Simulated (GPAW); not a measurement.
Runs of GPAW 26.7.0 on PbSe (Clausthalite). It takes space group Fm-3m (No. 225, cubic). Conventional cell: a = 6.121 Å, b = 6.121 Å, c = 6.121 Å, α = 90.00°, β = 90.00°, γ = 90.00°. Pb (site symmetry m-3m) has 6 Se at 3.06 Å as nearest neighbours. Around Se (site symmetry m-3m) lie 6 Pb at 3.06 Å. 

```csv
task,level,potentials or basis,cell,k mesh,cutoff (eV),smearing,maxiter,convergence,displacement,relaxed first,eigensolver,other keys,mesh quality,gap on the mesh (eV),pressure (GPa)
Born charges,PBEsol+D4,"PAW data sets generated in the run's folder for this functional, pw",atoms relaxed,4 × 4 × 4,510,fermi-dirac 0.01 eV,150,density=1e-06 eigenstates=1e-09,0.02,ions,-,-,coarse,0.16,-2.1
single point,PBE,"GPAW PAW data sets (gpaw-data 1.2.1), pw",as given,8 × 8 × 8,600,gaussian 0.05 eV,150,-,-,-,-,-,not flagged,0.24,2.2
single point,PBEsol,"PAW data sets generated in the run's folder for this functional, pw",as given,8 × 8 × 8,600,gaussian 0.05 eV,150,-,-,-,-,-,not flagged,(a),(b)
single point,PBE,"GPAW PAW data sets (gpaw-data 1.2.1), pw",as given,8 × 8 × 8,600,gaussian 0.1 eV,150,-,-,-,-,-,not flagged,0.24,2.2
single point,PBE,"GPAW PAW data sets (gpaw-data 1.2.1), pw",as given,8 × 8 × 8,600,gaussian 0.03 eV,150,-,-,-,-,-,not flagged,0.24,2.2
single point,PBE,"GPAW PAW data sets (gpaw-data 1.2.1), pw",as given,8 × 8 × 8,600,gaussian 0.029 eV,150,-,-,-,-,-,not flagged,0.24,2.2
relaxation of cell and atoms,BLYP+D3(BJ),"PAW data sets generated in the run's folder for this functional, pw",relaxed to -2 GPa,8 × 8 × 8,600,fermi-dirac 0.05 eV,150,density=1e-05 forces=0.0001,-,-,davidson,-,not flagged,0.56,-2.0
Born charges,LDA,"PAW data sets generated in the run's folder for this functional, pw",relaxed,5 × 5 × 5,510,fermi-dirac 0.01 eV,100,density=1e-06 eigenstates=1e-09,0.02,cell,-,"several, not listed",coarse,-,0.0
electron localisation function,LDA,"PAW data sets generated in the run's folder for this functional, pw",as given,5 × 5 × 5,510,fermi-dirac 0.01 eV,150,-,-,-,-,-,coarse,-,-2.6
```

Alike in all rows: no spin polarisation.

Estimate the missing entries.

(a) 0.15; (b) -0.7.

Caveats: some runs use coarse meshes; spin-orbit coupling is left out, which as a rule narrows the gap of such compounds by several tenths of an eV (some runs); the cutoff is short for stress and forces, so pressures can be off by a GPa or more (some runs); the LO-TO splitting is left out (some runs); some modes are imaginary (some runs); the real-space grid changes only in steps as the cell moves (some runs).

A k mesh can miss the band edges, and the runs leave out spin-orbit coupling on Pb, Se.

Time and hardware: 9 timed runs behind this (inputs of 2 atoms) took 16 s to 8.8 min of wall time each (median 18 s), on one thread of Arm Neoverse V1. Of these: PBE single point (4 runs), 18 s each; PBEsol single point, 23 s; BLYP+D3(BJ) cell relaxation, 89 s. Each time covers all that its run computed. The hosts were shared with other jobs.
